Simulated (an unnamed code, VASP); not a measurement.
# Ga35PtN36 (Pt_Ga) in two plane-wave programs

Aim: how closely do two programs agree when they are given the same cell, functional and k mesh? Of the first pair: The structure shown is the start of the unnamed-code relaxation below; VASP solves that cell, so the two are compared at the walk's first step.

Main program and level: unnamed code; plane waves, with VASP 6.6.1 beside it; r2SCAN.

## 1. The structure

The cell holds 72 atoms: 35 Ga, 36 N and 1 Pt. Cell: a = 9.550 Å, b = 9.550 Å, c = 10.368 Å, α = 90.0°, β = 90.0°, γ = 120.0°. It derives from GaN (GaN (P6_3mc)). Nearest the centre at fractional (0.444, 0.556, 0.500): Pt72 at 0.05 Å, N55 at 1.93 Å, N40 at 1.95 Å, N52 at 1.96 Å, N56 at 1.99 Å, Ga21 at 3.15 Å, Ga14 at 3.16 Å, Ga17 at 3.17 Å. The cell carries charge +1.

Coordinates:

```xyz
72
Lattice="9.5498 0.0000 0.0000 -4.7749 8.2704 0.0000 0.0000 0.0000 10.3677" Properties=species:S:1:pos:R:3 pbc="T T T"
Ga    1.5908    0.9280    2.5381
Ga   -0.0424    1.8123    5.1723
Ga    1.6145    0.9242    7.7270
Ga    0.0032    1.8534    0.0428
Ga   -0.0086    3.6554    2.5424
Ga   -1.6202    4.5770    5.1422
Ga   -0.0050    3.6727    7.8208
Ga   -1.6286    4.5660   10.3454
Ga   -1.5553    6.4093    2.5620
Ga   -3.1714    7.3176    5.1443
Ga   -1.5969    6.4161    7.7242
Ga   -3.1807    7.3062   10.3419
Ga    4.7384    0.9372    2.6161
Ga    3.1529    1.8496    5.2172
Ga    4.7847    0.9679    7.7679
Ga    3.1446    1.8680   10.3531
Ga    3.1367    3.6790    2.5695
Ga    3.1837    3.7215    7.7913
Ga    1.5990    4.5575    0.0280
Ga    1.5472    6.4528    2.5978
Ga    0.0371    7.3386    5.2102
Ga    1.6105    6.4582    7.8096
Ga   -0.0213    7.3135    0.0200
Ga    7.9803    0.9582    2.6089
Ga    6.4113    1.8415    5.2013
Ga    7.9555    0.8988    7.7254
Ga    6.3539    1.8847   10.3509
Ga    6.3392    3.7156    2.6002
Ga    4.7970    4.6266    5.2107
Ga    6.4000    3.6984    7.7417
Ga    4.7599    4.6120    0.0398
Ga    4.7670    6.3834    2.5919
Ga    3.2304    7.3399    5.1674
Ga    4.8116    6.4476    7.7406
Ga    3.1579    7.3945   10.3650
N     1.5982    0.8747    4.5628
N     0.0125    1.8552    1.9034
N     1.5709    0.8796    9.7015
N    -0.0028    1.8116    7.1749
N     0.0186    3.6294    4.5431
N    -1.5666    4.5514    1.9488
N    -0.0338    3.6579    9.7565
N    -1.5480    4.5740    7.1194
N    -1.6320    6.4354    4.5111
N    -3.2179    7.3236    1.9256
N    -1.6371    6.4403    9.7050
N    -3.1894    7.3143    7.1652
N     4.8201    0.9402    4.5393
N     3.1992    1.8251    1.9029
N     4.8126    0.9514    9.7189
N     3.1351    1.8488    7.1247
N     3.1697    3.6326    4.5191
N     1.5783    4.5546    1.9753
N     3.2101    3.6362    9.7095
N     1.5475    4.5847    7.1111
N     1.5968    6.4821    4.5369
N     0.0397    7.3333    1.9241
N     1.5654    6.4693    9.7028
N    -0.0255    7.3114    7.1479
N     7.9692    0.9312    4.5877
N     6.4131    1.8198    1.9467
N     7.9268    0.9494    9.7485
N     6.3489    1.8248    7.1773
N     6.4008    3.6752    4.5041
N     4.7519    4.6322    1.9249
N     6.3558    3.6345    9.7504
N     4.7260    4.6037    7.1272
N     4.7895    6.4500    4.4960
N     3.1497    7.3146    1.9450
N     4.7333    6.4600    9.7212
N     3.1402    7.3390    7.1546
Pt    1.5575    4.6052    5.2142
```

## 2. The unnamed code: relaxation, r2SCAN

The unnamed code runs on its PAW soft_1 files.

The two programs are compared at the cell with which this relaxation starts, whose forces are those of its first step.

Input file input.yaml:

```yaml
crystal:
  lattice:
    - [3.18327254, 0.0, 0.0]
    - [-1.59163627, 2.75679489, 0.0]
    - [0.0, 0.0, 5.18383161]
  atoms:
    - { symbol: Ga, position: [0.66666667, 0.33333333, 0.49910624] }
    - { symbol: Ga, position: [0.33333333, 0.66666667, 0.99910624] }
    - { symbol: "N", position: [0.66666667, 0.33333333, 0.87589376] }
    - { symbol: "N", position: [0.33333333, 0.66666667, 0.37589376] }
  supercell: [3, 3, 2]
  defects: [{ substitution: { at: 33, symbol: Pt } }]
total_charge: 1
basis:
  ecutwfc: 500
  xc_grid: 2
hamiltonian:
  xc: r2scan
  pseudopotentials: { kind: paw, paw: { folder: soft_1 } }
kpoints:
  mp_grid: { grid: [1, 1, 1], shift: [0.25, 0.25, 0.25] }
scf:
  occupations: { method: fixed }
  max_iter: 60
output:
  forces: true
  charged_corrections: { epsilon: [5.83, 5.83, 6.02], static_epsilon: [10.1, 10.1, 11.19] }
relax:
  f_tol: 0.02
  max_steps: 80
  random_displacement: { amplitude: 0.05, seed: 3777 }
checkpoint:
  write: "../qp1.relax.run"
  compress: false
  write_wavefunctions: true
  write_every: 100000
```

Started as:

```console
dft run input.yaml --threads 4 --pin off --max-ram 15073MiB --backend cpu --events-out ev --progress --plain --runs-dir out
```

Numbers of over 12 decimals in the logs are rounded to 6 here.

The program printed:

```text
Engine: dft, x86_64-unknown-linux-gnu
Pseudopotentials: kind: paw
Pseudopotential: Ga, paw, valence charge 13, recommended cutoff 500 eV (meta_gga), soft_1/Ga.paw
Pseudopotential: N, paw, valence charge 5, recommended cutoff 500 eV (meta_gga), soft_1/N.paw
Pseudopotential: Pt, paw, valence charge 18, recommended cutoff 500 eV (meta_gga), soft_1/Pt.paw
Functional definition: r2SCAN
  parameter k0 = 0.174
  parameter k1 = 0.065
  parameter a1 = 4.9479
  exchange = r2scan_x(k0 = k0, k1 = k1, a1 = a1)
  correlation = r2scan_c
Crystal: 72 atoms, lattice volume = 818.845 Å³
Basis set: ecut = 500 eV, 20899 PW (Γ), exchange–correlation on 144×144×160 points (8 copies of the dense FFT grid, shifted against one another)
Bands: 398, of which v1, the nominal top of the filled ones, is band 326 counted from 1 (325 counted from 0)
Symmetry: 1 space group operations
k-points: 1
Non-local potential: Ga, projectors of the file, l = 0: 2, l = 1: 2, l = 2: 3, l = 3: 1
Non-local potential: N, projectors of the file, l = 0: 2, l = 1: 2, l = 2: 1
Non-local potential: Pt, projectors of the file, l = 0: 3, l = 1: 2, l = 2: 2, l = 3: 1
PAW form: soft (Blöchl's): semilocal exchange-correlation on the pseudo side does not see the compensation charge
PAW frozen core: Ga, regenerated for the run's functional (the file was generated under x = pbe(κ = 0.804, μ = 0.219515), c = pbe(β = 0.066725))
PAW frozen core: N, regenerated for the run's functional (the file was generated under x = pbe(κ = 0.804, μ = 0.219515), c = pbe(β = 0.066725))
PAW frozen core: Pt, regenerated for the run's functional (the file was generated under x = pbe(κ = 0.804, μ = 0.219515), c = pbe(β = 0.066725))
PAW one-centre angular grid: Ga, 590 points (default); XC on 160 Gauss nodes
PAW one-centre angular grid: N, 302 points (default); XC on 160 Gauss nodes
PAW one-centre angular grid: Pt, 590 points (default); XC on 160 Gauss nodes
Initial density: superposition of atomic densities (chi_scale 0.1, normalization cell, long waves kept (reshape's long-wave potential 0.20 eV rms))
Initial wavefunctions: pseudopotential atomic-orbital guess
Functional: x = r2scan, c = r2scan; τ floored in thin density (d = 2e-4 eV/Å³)
SCF iter   1: F=—  HF=-159129.341928 eV  |F-HF|=—  |Δ(HF+E_count)|=         —  Δρ=1.33e-1  dr2=1.74e2  dr2_τ=1.36e1  ethr=3.10e-3  ⟨swp⟩=4.0  Hψ=1043  notcnv=0  defer=69
preconditioner: auto → Resta (q_TF=auto, 2.627 Å⁻¹)  ε∞=4.4  [insulator: Δε(μ)=0.641 eV  Ē_g=17.863 eV  n_scr=236 (ndim 8)  ℏωp=32.9 eV  f_vac=0.000  ε∞_Penn≈4.4]
SCF iter   2: F=—  HF=-159103.519762 eV  |F-HF|=—  |Δ(HF+E_count)|=    2.58e1  Δρ=6.30e-2  dr2=2.74e1  dr2_τ=8.28e0  ethr=3.10e-3  ⟨swp⟩=4.0  Hψ=881  notcnv=0  defer=70
SCF iter   3: F=—  HF=-159101.959515 eV  |F-HF|=—  |Δ(HF+E_count)|=    1.56e0  Δρ=3.30e-2  dr2=5.78e0  dr2_τ=7.42e-1  ethr=3.10e-3  ⟨swp⟩=3.0  Hψ=765  notcnv=0  defer=70
SCF iter   4: F=—  HF=-159101.958465 eV  |F-HF|=—  |Δ(HF+E_count)|=   1.05e-3  Δρ=1.53e-2  dr2=1.86e0  dr2_τ=1.62e-1  ethr=8.87e-4  ⟨swp⟩=2.0  Hψ=442  notcnv=0  defer=70
SCF iter   5: F=—  HF=-159101.749139 eV  |F-HF|=—  |Δ(HF+E_count)|=   2.09e-1  Δρ=1.16e-2  dr2=8.81e-1  dr2_τ=1.01e-1  ethr=2.86e-4  ⟨swp⟩=3.0  Hψ=657  notcnv=0  defer=70
SCF iter   6: F=—  HF=-159101.715209 eV  |F-HF|=—  |Δ(HF+E_count)|=   3.39e-2  Δρ=4.44e-3  dr2=1.31e-1  dr2_τ=2.13e-2  ethr=1.35e-4  ⟨swp⟩=3.0  Hψ=338  notcnv=0  defer=70
SCF iter   7: F=—  HF=-159101.724179 eV  |F-HF|=—  |Δ(HF+E_count)|=   8.97e-3  Δρ=2.65e-3  dr2=4.53e-2  dr2_τ=3.38e-3  ethr=2.01e-5  ⟨swp⟩=3.0  Hψ=445  notcnv=0  defer=70
SCF iter   8: F=—  HF=-159101.726243 eV  |F-HF|=—  |Δ(HF+E_count)|=   2.06e-3  Δρ=1.68e-3  dr2=1.81e-2  dr2_τ=1.98e-3  ethr=6.95e-6  ⟨swp⟩=2.0  Hψ=441  notcnv=0  defer=70
SCF iter   9: F=—  HF=-159101.724598 eV  |F-HF|=—  |Δ(HF+E_count)|=   1.64e-3  Δρ=3.90e-4  dr2=8.04e-4  dr2_τ=7.09e-5  ethr=2.78e-6  ⟨swp⟩=2.0  Hψ=413  notcnv=0  defer=70
SCF iter  10: F=—  HF=-159101.725211 eV  |F-HF|=—  |Δ(HF+E_count)|=   6.13e-4  Δρ=1.37e-4  dr2=9.13e-5  dr2_τ=1.43e-5  ethr=1.23e-7  ⟨swp⟩=2.0  Hψ=657  notcnv=0  defer=67
SCF iter  11: F=—  HF=-159101.725237 eV  |F-HF|=—  |Δ(HF+E_count)|=   2.65e-5  Δρ=6.50e-5  dr2=2.70e-5  dr2_τ=2.63e-6  ethr=1.40e-8  ⟨swp⟩=2.0  Hψ=657  notcnv=0  defer=67
SCF iter  12: F=-159101.725241 eV  HF=-159101.725243 eV  |F-HF|=2.06e-6  |Δ(HF+E_count)|=   5.88e-6  Δρ=2.37e-5  dr2=3.73e-6  dr2_τ=4.02e-7  ethr=1.53e-9  ⟨swp⟩=4.0  Hψ=1165  notcnv=0
SCF 1 converged in 12 iterations: F = -159101.725241 eV  dr2 = 3.73e-6
  greatest PAW one-centre occupation: 1.000 electrons in one spin orbital (limit 2), on the Pt atom at site 33 (counted from 0), in its partial waves of l = 0
[...]
--- Relaxed structure (11 steps of the walk, 9 accepted, 0 SCFs on fresh bases) ---
  F+E_penalty+E_count = -159104.08269295 eV   max|allowed force component| = 1.803e-2 eV/Å
  atoms:
    - { symbol: Ga, position: [0.220551, 0.107849, 0.249075] }
    - { symbol: Ga, position: [0.105297, 0.210820, 0.501933] }
    - { symbol: N, position: [0.218514, 0.104555, 0.437674] }
    - { symbol: N, position: [0.110081, 0.218456, 0.185812] }
    - { symbol: Ga, position: [0.220942, 0.108377, 0.750727] }
    - { symbol: Ga, position: [0.110518, 0.220831, 0.998146] }
    - { symbol: N, position: [0.220878, 0.109177, 0.938097] }
    - { symbol: N, position: [0.110757, 0.220032, 0.689152] }
    - { symbol: Ga, position: [0.216219, 0.437883, 0.247339] }
    - { symbol: Ga, position: [0.106925, 0.551376, 0.500507] }
    - { symbol: N, position: [0.203327, 0.422885, 0.436864] }
    - { symbol: N, position: [0.109735, 0.553032, 0.187852] }
    - { symbol: Ga, position: [0.219404, 0.442059, 0.747595] }
    - { symbol: Ga, position: [0.109982, 0.554833, 0.998865] }
    - { symbol: N, position: [0.222878, 0.444592, 0.936587] }
    - { symbol: N, position: [0.109920, 0.554190, 0.687878] }
    - { symbol: Ga, position: [0.222353, 0.775282, 0.249369] }
    - { symbol: Ga, position: [0.110440, 0.883335, 0.499804] }
    - { symbol: N, position: [0.223666, 0.773541, 0.438202] }
    - { symbol: N, position: [0.110759, 0.885772, 0.188464] }
    - { symbol: Ga, position: [0.222103, 0.776495, 0.750445] }
    - { symbol: Ga, position: [0.110592, 0.887462, 1.000269] }
    - { symbol: N, position: [0.221874, 0.776864, 0.938361] }
    - { symbol: N, position: [0.111031, 0.886721, 0.687863] }
    - { symbol: Ga, position: [0.555186, 0.111440, 0.248983] }
    - { symbol: Ga, position: [0.437285, 0.216986, 0.501435] }
    - { symbol: N, position: [0.554833, 0.114384, 0.437548] }
    - { symbol: N, position: [0.442665, 0.220785, 0.186977] }
    - { symbol: Ga, position: [0.555961, 0.112790, 0.750666] }
    - { symbol: Ga, position: [0.442727, 0.221806, 0.998405] }
    - { symbol: N, position: [0.555024, 0.111843, 0.938394] }
    - { symbol: N, position: [0.442892, 0.222174, 0.688496] }
    - { symbol: Ga, position: [0.553641, 0.441793, 0.245945] }
    - { symbol: Pt, position: [0.442547, 0.570327, 0.485408] }
    - { symbol: N, position: [0.548729, 0.437993, 0.437480] }
    - { symbol: N, position: [0.443187, 0.556729, 0.193035] }
    - { symbol: Ga, position: [0.555366, 0.444160, 0.747740] }
    - { symbol: Ga, position: [0.443589, 0.557013, 1.000391] }
    - { symbol: N, position: [0.553320, 0.445545, 0.936871] }
    - { symbol: N, position: [0.445773, 0.561631, 0.682797] }
    - { symbol: Ga, position: [0.560352, 0.783998, 0.247751] }
    - { symbol: Ga, position: [0.444712, 0.894961, 0.502344] }
    - { symbol: N, position: [0.577458, 0.805438, 0.439067] }
    - { symbol: N, position: [0.444556, 0.889051, 0.188159] }
    - { symbol: Ga, position: [0.559679, 0.784103, 0.749714] }
    - { symbol: Ga, position: [0.443771, 0.889598, 0.999323] }
    - { symbol: N, position: [0.555456, 0.778188, 0.937964] }
    - { symbol: N, position: [0.444694, 0.890609, 0.689031] }
    - { symbol: Ga, position: [0.888960, 0.110840, 0.249635] }
[...]
- { symbol: Ga, position: [0.887273, 0.443066, 0.248943] }
    - { symbol: Ga, position: [0.775849, 0.556771, 0.500761] }
    - { symbol: N, position: [0.884942, 0.443775, 0.437622] }
    - { symbol: N, position: [0.775829, 0.554122, 0.188146] }
    - { symbol: Ga, position: [0.887548, 0.443626, 0.749885] }
    - { symbol: Ga, position: [0.776683, 0.555484, 0.998986] }
    - { symbol: N, position: [0.887712, 0.444324, 0.937996] }
    - { symbol: N, position: [0.776680, 0.555386, 0.687886] }
    - { symbol: Ga, position: [0.888800, 0.776664, 0.249446] }
    - { symbol: Ga, position: [0.789683, 0.897080, 0.503849] }
    - { symbol: N, position: [0.888299, 0.776663, 0.438000] }
    - { symbol: N, position: [0.779862, 0.889074, 0.187042] }
    - { symbol: Ga, position: [0.889751, 0.777358, 0.750958] }
    - { symbol: Ga, position: [0.778898, 0.889663, 0.998951] }
    - { symbol: N, position: [0.888665, 0.777325, 0.938588] }
    - { symbol: N, position: [0.781134, 0.890943, 0.690259] }
```

Elapsed: 5.2 min, on 4 threads of Intel Xeon Platinum 8259CL at 2.50GHz (Skylake/Cascade Lake), shared host; peak memory 2.9 GiB.

In the SCF lines HF is the Harris–Foulkes energy and dr2 the Hartree energy of the density residual, in eV; the loop may stop once dr2 is under the threshold and the program's other checks hold. Hψ counts applications of the Hamiltonian.

(Part 1 of 2 ends here.)

[Lines on the potential files, build, host, timing and source positions are cut from VASP's logs without a mark.]

[Logs are printed without paths, hosts, clocks, repeated set-up lines and the standing remarks that a program may print on its own settings, such as how far it seeks lower states.]

[Hosts, paths, dates, database ids (printed as entryN), source tags and the programs' standing remarks are cut or masked in the printed files.]

[VASP runs that did not converge can be left out without a line of their own.]
